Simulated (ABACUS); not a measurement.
# MoSe2 (P6_3/mmc) in ABACUS: settings compared

The runs below take MoSe2 through single point, with LDA, PBE, PBEsol, PW91, RPBE.

All numbers are computed with ABACUS 3.10.1; they aren't measurements. Logs are shortened: lines on timing, memory, paths and dates and some standing lists are left out, and cuts for length are marked.

### 1 Starting point

It takes space group P6_3/mmc (No. 194, hexagonal). Conventional cell: a = 3.288 Å, b = 3.288 Å, c = 12.900 Å, α = 90.00°, β = 90.00°, γ = 120.00°. Mo (site symmetry -6m2) is surrounded by 6 Se at 2.49 Å. Se (site symmetry 3m) is surrounded by 3 Mo at 2.49 Å.

### 2 Single point, LDA

Contents of run_abacus.py:

```python
"""ABACUS run from a structure file: ASE reads it, the script writes STRU, KPT and INPUT."""
import re
import subprocess
import spglib
from ase import Atoms
from ase.io import read
from ase.units import Bohr

atoms = read("MoSe2.cif")
cell, frac, numbers = spglib.standardize_cell((atoms.cell[:], atoms.get_scaled_positions(), atoms.numbers), to_primitive=True, symprec=1e-4)
atoms = Atoms(numbers=numbers, cell=cell, scaled_positions=frac, pbc=True)  # the primitive cell
atoms = atoms[(-atoms.numbers).argsort(kind="stable")]  # ABACUS lists atoms element by element
pseudo = {'Mo': 'Mo.upf', 'Se': 'Se.upf'}
orbital = {'Mo': 'Mo_confined-atom_7au_3s2p2d1f.orb', 'Se': 'Se_confined-atom_7au_2s2p2d.orb'}
magmoms = None
kmesh = [9, 9, 2]
params = {
    'suffix': 'MoSe2',
    'calculation': 'scf',
    'basis_type': 'lcao',
    'pseudo_dir': './',
    'orbital_dir': './',
    'symmetry': 1,
    'dft_functional': 'pz',
    'ecutwfc': 100,
    'pseudo_rcut': 7,
    'nspin': 1,
    'nbands': 56,
    'ks_solver': 'genelpa',
    'smearing_method': 'fd',
    'smearing_sigma': 0.00367493,
    'scf_thr': 1e-07,
    'scf_nmax': 100,
    'mixing_type': 'broyden',
    'mixing_beta': 0.7,
    'cal_force': 1,
    'cal_stress': 1,
    'out_mul': 1,
    'out_chg': 1,
    'out_pot': 2,
    'out_elf': 1,
}

symbols = atoms.get_chemical_symbols()
elements = list(dict.fromkeys(symbols))
lines = ["ATOMIC_SPECIES"] + [f"{e} {atoms.get_masses()[symbols.index(e)]:.4f} {pseudo[e]}" for e in elements]
if orbital:
    lines += ["", "NUMERICAL_ORBITAL"] + [orbital[e] for e in elements]
lines += ["", "LATTICE_CONSTANT", f"{1 / Bohr:.10f}", "", "LATTICE_VECTORS"]
lines += [" ".join(f"{x:.10f}" for x in v) for v in atoms.cell]
lines += ["", "ATOMIC_POSITIONS", "Direct"]
for e in elements:
    lines += ["", e, "0.0", str(symbols.count(e))]
    for i, p in enumerate(atoms.get_scaled_positions(wrap=False)):
        if symbols[i] == e:
            mag = "" if magmoms is None else " mag " + " ".join(str(x) for x in (magmoms[i] if isinstance(magmoms[i], list) else [magmoms[i]]))
            lines.append(" ".join(f"{x:.10f}" for x in p) + " 1 1 1" + mag)
open("STRU", "w").write("\n".join(lines) + "\n")
open("KPT", "w").write("K_POINTS\n0\nGamma\n%d %d %d 0 0 0\n" % tuple(kmesh))
open("INPUT", "w").write("INPUT_PARAMETERS\n" + "".join(f"{k:<20s}{v}\n" for k, v in params.items()))

done = subprocess.run(['mpirun', '-np', '4', 'abacus'])
if done.returncode:
    raise SystemExit(done.returncode)
log = open("OUT.MoSe2/running_scf.log").read()
print("final energy (eV):", re.findall(r"FINAL_ETOT_IS (\S+)", log))
```

Contents of MoSe2.cif:

```cif
data_MoSe2
_cell_length_a 3.28800000
_cell_length_b 3.28800000
_cell_length_c 12.90000000
_cell_angle_alpha 90.00000000
_cell_angle_beta 90.00000000
_cell_angle_gamma 120.00000000
_space_group_name_H-M_alt 'P6_3/mmc'
_space_group_name_Hall '-P 6c 2c'
_space_group_IT_number 194
loop_
_space_group_symop_operation_xyz
'x,y,z'
'-x,-y,-z'
'x-y,x,z+1/2'
'-x+y,-x,-z+1/2'
'-y,x-y,z'
'y,-x+y,-z'
'-x,-y,z+1/2'
'x,y,-z+1/2'
'-x+y,-x,z'
'x-y,x,-z'
'y,-x+y,z+1/2'
'-y,x-y,-z+1/2'
'-y,-x,-z+1/2'
'y,x,z+1/2'
'-x,-x+y,-z'
'x,x-y,z'
'-x+y,y,-z+1/2'
'x-y,-y,z+1/2'
'y,x,-z'
'-y,-x,z'
'x,x-y,-z+1/2'
'-x,-x+y,z+1/2'
'x-y,-y,-z'
'-x+y,y,z'
loop_
_atom_site_label
_atom_site_type_symbol
_atom_site_symmetry_multiplicity
_atom_site_Wyckoff_symbol
_atom_site_fract_x
_atom_site_fract_y
_atom_site_fract_z
_atom_site_occupancy
Mo1 Mo 2 c 0.6666666667 0.3333333333 0.7500000000 1
Se1 Se 4 f 0.6666666667 0.3333333333 0.3750000000 1
```

Potentials or basis: PseudoDojo NC SR 0.4.1 PBE standard, DZP LCAO (the cutoffs set its grid).

Launch:

```
$ OMP_NUM_THREADS=1 python run_abacus.py > log
```

running log:

```text
ABACUS v3.10.1

               Atomic-orbital Based Ab-initio Computation at UStc

 ------------------------------------------------------------------------------------

 READING GENERAL INFORMATION
                           global_out_dir = OUT.MoSe2/
                           global_in_card = INPUT
                               pseudo_dir = ./
                              orbital_dir = ./
                                    DSIZE = 4
                                    GSIZE = 1

 READING UNITCELL INFORMATION
                                    ntype = 2
                  lattice constant (Bohr) = 1.88973
              lattice constant (Angstrom) = 1

 READING ATOM TYPE 1
                               atom label = Mo
                      L=0, number of zeta = 3
                      L=1, number of zeta = 2
                      L=2, number of zeta = 2
                      L=3, number of zeta = 1
             number of atom for this type = 2

 READING ATOM TYPE 2
                               atom label = Se
                      L=0, number of zeta = 2
                      L=1, number of zeta = 2
                      L=2, number of zeta = 2
             number of atom for this type = 4

                        TOTAL ATOM NUMBER = 6
DIRECT COORDINATES
    atom                   x                   y                   z     mag                  vx                  vy                  vz
taud_Mo1            0.6666666667        0.3333333333        0.7500000000  0.0000        0.0000000000        0.0000000000        0.0000000000
taud_Mo2            0.3333333333        0.6666666667        0.2500000000  0.0000        0.0000000000        0.0000000000        0.0000000000
taud_Se1            0.6666666667        0.3333333333        0.3750000000  0.0000        0.0000000000        0.0000000000        0.0000000000
taud_Se2            0.3333333333        0.6666666667        0.6250000000  0.0000        0.0000000000        0.0000000000        0.0000000000
taud_Se3            0.3333333333        0.6666666667        0.8750000000  0.0000        0.0000000000        0.0000000000        0.0000000000
taud_Se4            0.6666666667        0.3333333333        0.1250000000  0.0000        0.0000000000        0.0000000000        0.0000000000

                          Volume (Bohr^3) = 815.043
                             Volume (A^3) = 120.777

 Lattice vectors: (Cartesian coordinate: in unit of a_0)
               +3.288                  +0                  +0
               -1.644            +2.84749                  +0
                   +0                  +0               +12.9
 Reciprocal vectors: (Cartesian coordinate: in unit of 2 pi/a_0)
            +0.304136           +0.175593                  -0
                   -0           +0.351186                  -0
                   +0                  -0          +0.0775194
 The esolver type has been set to : ksdft_lcao

                PAO radial cut off (Bohr) = 7

 Read in pseudopotential file is Mo.upf
                     pseudopotential type = NC
          exchange-correlation functional = PBE
                 nonlocal core correction = 1
                        valence electrons = 14
                                     lmax = 2
                           number of zeta = 4
                     number of projectors = 6
                           L of projector = 0
                           L of projector = 0
                           L of projector = 1
                           L of projector = 1
                           L of projector = 2
                           L of projector = 2
 XC functional updated to : pz
          exchange-correlation functional = PZ
                PAO radial cut off (Bohr) = 7

 Read in pseudopotential file is Se.upf
                     pseudopotential type = NC
          exchange-correlation functional = PBE
                 nonlocal core correction = 1
                        valence electrons = 16
                                     lmax = 2
                           number of zeta = 3
                     number of projectors = 6
                           L of projector = 0
                           L of projector = 0
                           L of projector = 1
                           L of projector = 1
                           L of projector = 2
                           L of projector = 2
 XC functional updated to : pz
          exchange-correlation functional = PZ
     initial pseudo atomic orbital number = 56

[... 114 lines left out ...]
     IBZ    DIRECT_X    DIRECT_Y    DIRECT_Z  WEIGHT  ibz2bz
       1  0.00000000  0.00000000  0.00000000  0.0062       0
       2 -0.11111111  0.11111111  0.00000000  0.0370       1
       3 -0.22222222  0.22222222  0.00000000  0.0370       2
       4 -0.33333333  0.33333333  0.00000000  0.0370       3
       5 -0.44444444  0.44444444  0.00000000  0.0370       4
       6 -0.11111111  0.22222222  0.00000000  0.0370      10
[... 16 lines left out ...]
      23  0.44444444  0.33333333  0.50000000  0.0741     102
      24  0.33333333  0.33333333  0.50000000  0.0123     111

                               nkstot now = 24
[... K-POINTS DIRECT COORDINATES: 24 rows ...]

           k-point number in this process = 24
       minimum distributed K point number = 24
[... stars of the k points ...]

[... K-POINTS CARTESIAN COORDINATES: 24 rows ...]

[... K-POINTS DIRECT COORDINATES: 24 rows ...]

 SETUP PLANE WAVES FOR WAVE FUNCTIONS
     energy cutoff for wavefunc (unit:Ry) = 100
              fft grid for wave functions = [ 40, 40, 160 ]
                    number of plane waves = 17941
                         number of sticks = 313

 PARALLEL PW FOR WAVE FUNCTIONS
     PROC   COLUMNS(POT)             PW
        1             79           4497
        2             78           4480
        3             78           4480
        4             78           4484
 --------------- sum -------------------
        4            313          17941

 SET NONLOCAL PSEUDOPOTENTIAL PROJECTORS
 SET NONLOCAL PSEUDOPOTENTIAL PROJECTORS
 max number of nonlocal projetors among all species is 6

 -------------------------------------------
 SELF-CONSISTENT
 -------------------------------------------

 SETUP SEARCHING RADIUS FOR PROGRAM TO SEARCH ADJACENT ATOMS
                  longest orb rcut (Bohr) = 7
   longest nonlocal projector rcut (Bohr) = 1.94
                     search radius (Bohr) = 17.9
              searching radius is (Bohr)) = 17.9
         searching radius unit is (Bohr)) = 1.89
                         PeriodicBoundary = 1
                        Radius(unit:lat0) = 9.46
                                   glayer = [ 5, 5, 2 ]
                             glayer_minus = [ 4, 4, 1 ]

Find the coordinate range of the input atom(unit:lat0).
                                  min_tau = [ -19.7, -10.4, -11.3 ]
                                  max_tau = [ 21.4, 13.3, 24.2 ]
                                BoxNumber = [ 9, 9, 3 ]

 SETUP EXTENDED REAL SPACE GRID FOR GRID INTEGRATION
                          real space grid = [ 40, 40, 160 ]
                 big cell numbers in grid = [ 8, 8, 40 ]
             meshcell numbers in big cell = [ 5, 5, 4 ]
                        extended fft grid = [ 11, 11, 12 ]
                dimension of extened grid = [ 31, 31, 65 ]
                            UnitCellTotal = 75
              Atom number in sub-FFT-grid = 5
    Local orbitals number in sub-FFT-grid = 106
                                ParaV.nnr = 58634
                                 init_chg = atomic

 LCAO ALGORITHM --------------- ION=   1  ELEC=   1--------------------------------

 Density error is 0.0603057448854
----------------------------------------------------------
     Energy           Rydberg                 eV
----------------------------------------------------------
 E_KohnSham     -1247.6615989384     -16975.3069213526
 E_Harris       -1254.4558269715     -17067.7471361150
 E_Fermi        1.0256656591         13.9548972068
----------------------------------------------------------
[... 102 lines left out ...]
 Density error is 1.20290789761e-08
----------------------------------------------------------
     Energy           Rydberg                 eV
----------------------------------------------------------
 E_KohnSham     -1248.1325867830     -16981.7150397282
 E_KS(sigma->0) -1248.1325864025     -16981.7150345507
 E_Harris       -1248.1325873439     -16981.7150473602
 E_band         -116.2801863789      -1582.0730992555
 E_one_elec     -648.0643934829      -8817.3684222809
 E_Hartree      355.0967539703       4831.3391952996
 E_xc           -232.0583529952      -3157.3158692303
 E_Ewald        -723.1065935141      -9838.3699331616
 E_entropy(-TS) -0.0000007611        -0.0000103550
 E_descf        0.0000000000         0.0000000000
 E_exx          0.0000000000         0.0000000000
 E_Fermi        0.9696973700         13.1934095672
----------------------------------------------------------

 charge density convergence is achieved
 final etot is -16981.71504 eV
 EFERMI = 13.193409567 eV
The vacuum level is 17.201551963 eV

 STATE ENERGY(eV) AND OCCUPATIONS    NSPIN == 1
 1/24 kpoint (Cartesian) = 0.0000 0.0000 0.0000 (3412 pws)
       1       -48.3005      0.0123457
       2       -48.3005      0.0123457
       3       -34.4506      0.0123457
       4       -34.4506      0.0123457
       5       -34.4506      0.0123457
       6       -34.4506      0.0123457
[... 338 lines left out ...]
      55        19.8501    1.12317e-59
      56        20.4209    1.23742e-64

[... levels at 18 further k points ...]

 correction force for each atom along direction 1 is 3.37970e-14
 correction force for each atom along direction 2 is -4.61147e-15
 correction force for each atom along direction 3 is 4.21584e-14
------------------------------------------------------------------------------------------
 TOTAL-FORCE (eV/Angstrom)
------------------------------------------------------------------------------------------
                       Mo1         0.0000000000         0.0000000000         0.0000000000
                       Mo2         0.0000000000         0.0000000000         0.0000000000
                       Se1         0.0000000000         0.0000000000         0.9012374662
                       Se2         0.0000000000         0.0000000000        -0.9012374662
                       Se3         0.0000000000         0.0000000000         0.9012374662
                       Se4         0.0000000000         0.0000000000        -0.9012374662
------------------------------------------------------------------------------------------

----------------------------------------------------------------
 TOTAL-STRESS (KBAR)
----------------------------------------------------------------
         7.4702522484        -0.0000000000         0.0000000000
         0.0000000000         7.4702522487        -0.0000000000
        -0.0000000000        -0.0000000000        63.2554779647
----------------------------------------------------------------
 TOTAL-PRESSURE: 26.065327 KBAR

 --------------------------------------------
 !FINAL_ETOT_IS -16981.7150397282021004 eV
 --------------------------------------------
```

Wall time 27 s (4 MPI ranks of AMD EPYC (Zen 3), shared host); peak memory 0.56 GiB.

What came out:

```yaml
Free_energy: -16981.7150 eV
Pressure: 2.6 GPa
Largest_force: 0.901 eV/Å
Band_gap_on_the_k_mesh: 0.84 eV, indirect (least direct gap 1.38 eV)
Mulliken_charges: Mo +0.39; Se -0.19 e
```

Forces on the atoms (eV/Å):
```
Mo   0.000  0.000  0.000
Mo   0.000  0.000  0.000
Se   0.000  0.000  0.901
Se   0.000  0.000 -0.901
Se   0.000  0.000  0.901
Se   0.000  0.000 -0.901
```

Caveat: the atomic orbitals were generated for these runs and aren't a published set; Mulliken charges move with the basis; the potentials were made for another functional, which shifts forces and pressure; an odd mesh through Γ misses points on the zone boundary, where band edges often lie; the cell's inner coordinates are idealised or old, which leaves forces on the atoms; the basis of atomic orbitals isn't converged, which shifts pressures, moduli and gaps.

### 3 Single point, PBE

Edit run_abacus.py of step 2 so:

```diff
@@ -23,3 +23,3 @@
     'symmetry': 1,
-    'dft_functional': 'pz',
+    'dft_functional': 'pbe',
     'ecutwfc': 100,
```

MoSe2.cif is that of step 2.

Potentials or basis: PseudoDojo NC SR 0.4.1 PBE standard, DZP LCAO (the cutoffs set its grid).

Launch:

```
$ OMP_NUM_THREADS=1 python run_abacus.py > log
```

It took 27 s on 4 MPI ranks of AMD EPYC (Zen 3), shared host; peak memory 0.56 GiB.

The run converged. Its results:

```yaml
Free_energy: -17023.7092 eV
Pressure: 10.4 GPa
Largest_force: 1.464 eV/Å
Band_gap_on_the_k_mesh: 0.85 eV, indirect (least direct gap 1.37 eV)
Mulliken_charges: Mo +0.34; Se -0.17 e
```

Forces in eV/Å, atoms in the order of the input:
```
Mo   0.000  0.000  0.000
Mo   0.000  0.000  0.000
Se   0.000  0.000  1.464
Se   0.000  0.000 -1.464
Se   0.000  0.000  1.464
Se   0.000  0.000 -1.464
```

Stress tensor (GPa, compression positive):
```
 8.44  0.00  0.00
 0.00  8.44  0.00
 0.00  0.00 14.34
```

Levels at points of the mesh, in eV from the valence-band top:
```tsv
k point	band 42	band 43	band 44	band 45	band 46	band 47	band 48	band 49	band 50	band 51
(0.00, 0.00, 0.00)	-1.88	-1.88	-1.09	-0.92	0.00	2.37	2.37	2.42	2.42	2.66
(0.00, 0.00, 0.50)	-1.90	-1.90	-1.90	-0.20	-0.20	2.39	2.39	2.39	2.39	2.75
```

Caveat: the atomic orbitals were generated for these runs and aren't a published set; Mulliken charges move with the basis; an odd mesh through Γ misses points on the zone boundary, where band edges often lie; the cell's inner coordinates are idealised or old, which leaves forces on the atoms; this functional lacks dispersion, which binds the layers, so the pressure and a relaxed spacing across them are unreliable; the basis of atomic orbitals isn't converged, which shifts pressures, moduli and gaps.

### 4 Single point, PBEsol

Edit run_abacus.py of step 3 so:

```diff
@@ -23,3 +23,3 @@
     'symmetry': 1,
-    'dft_functional': 'pbe',
+    'dft_functional': 'pbesol',
     'ecutwfc': 100,
@@ -38,5 +38,2 @@
     'out_mul': 1,
-    'out_chg': 1,
-    'out_pot': 2,
-    'out_elf': 1,
 }
```

MoSe2.cif is that of step 3.

Launch:

```
$ OMP_NUM_THREADS=1 python run_abacus.py > log
```

Run time: 26 s. Hardware: 4 MPI ranks of AMD EPYC (Zen 3), shared host; peak memory 0.56 GiB.

The run converged. Its results:

| Property | Result |
| --- | --- |
| Free energy | -16994.1959 eV |
| Pressure | 5.6 GPa |
| Largest force | 1.154 eV/Å |
| Band gap on the k mesh | 0.84 eV, indirect (least direct gap 1.38 eV) |
| Mulliken charges | Mo +0.34; Se -0.17 e |

Forces in eV/Å, atoms in the order of the input:
```
Mo   0.000  0.000  0.000
Mo   0.000  0.000  0.000
Se   0.000  0.000  1.154
Se   0.000  0.000 -1.154
Se   0.000  0.000  1.154
Se   0.000  0.000 -1.154
```

Stress tensor (GPa, compression positive):
```
3.52 0.00 0.00
0.00 3.52 0.00
0.00 0.00 9.69
```

Levels at points of the mesh, in eV from the valence-band top:
```
           k point  band 44  band 45  band 46  band 47  band 48  band 49
(0.00, 0.00, 0.00)    -1.12    -0.93     0.00     2.37     2.37     2.41
(0.00, 0.00, 0.50)    -1.91    -0.21    -0.21     2.38     2.38     2.38
```

Caveat: the atomic orbitals were generated for these runs and aren't a published set; Mulliken charges move with the basis; the potentials were made for another functional, which shifts forces and pressure; an odd mesh through Γ misses points on the zone boundary, where band edges often lie; the cell's inner coordinates are idealised or old, which leaves forces on the atoms; this functional lacks dispersion, which binds the layers, so the pressure and a relaxed spacing across them are unreliable; the basis of atomic orbitals isn't converged, which shifts pressures, moduli and gaps.

[end of part 1 of 2]
